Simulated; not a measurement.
**Ni₃C: reading a single point**

```yaml
crystal:
  lattice:
    - [4.52407, 0.00000, 0.00000]
    - [-2.26204, 3.91796, 0.00000]
    - [-2.26204, 1.30599, 4.27930]
  atoms:
    - { symbol: Ni, position: [0.58330, 0.75000, 0.75000] }
    - { symbol: Ni, position: [0.25000, 0.08330, 0.75000] }
    - { symbol: Ni, position: [0.91670, 0.41670, 0.75000] }
    - { symbol: Ni, position: [0.41670, 0.25000, 0.25000] }
    - { symbol: Ni, position: [0.75000, 0.91670, 0.25000] }
    - { symbol: Ni, position: [0.08330, 0.58330, 0.25000] }
    - { symbol: C, position: [0.00000, 0.00000, 0.00000] }
    - { symbol: C, position: [0.50000, 0.50000, 0.50000] }
```

Method: PBE, no spin polarisation; PAW, plane waves to 420 eV, 8×8×8 Γ-centred mesh, fermi-dirac occupations (width 0.018 eV), atoms fixed.

Problem. Is the cell too large or too small?

Solution. The pressure is 12.1 GPa (compression positive), so with the atoms held at these fractions the cell would first expand.

Problem. What do density and ELF say about some of the short contacts?

Solution. Ni–C at 1.85 Å: least valence density 0.91 e/Å³ and ELF 0.42 there. Both are smooth PAW fields, read partly inside the augmentation spheres.

Problem. What is the formation energy?

Solution. 0.08 eV an atom against the elements' usual phases (free molecules for gases, crystals otherwise, with no correction for O₂ or N₂), so at this geometry it isn't bound against them. Relaxing would lower it.

Problem. Is there a gap?

Solution. It is a metal, with about 5.1 states/eV a cell as the mean within 0.25 eV of the Fermi level, mostly Ni d (78 %).

Problem. Where is the largest force?

Solution. The largest is on Ni4 (and as large on other atoms): 0.46 eV/Å, components (0.46, 0.00, 0.00). It makes 114° with the line to a nearest neighbour, C7 at 1.85 Å.

Origin: a database entry at a rescaled volume. Caveats: no spin polarisation, so a magnetic state may lie lower; atoms or cell far from equilibrium.

The run behind this (8 atoms in its input) needed 1.7 min on one thread (processor not recorded). The program was a development build.
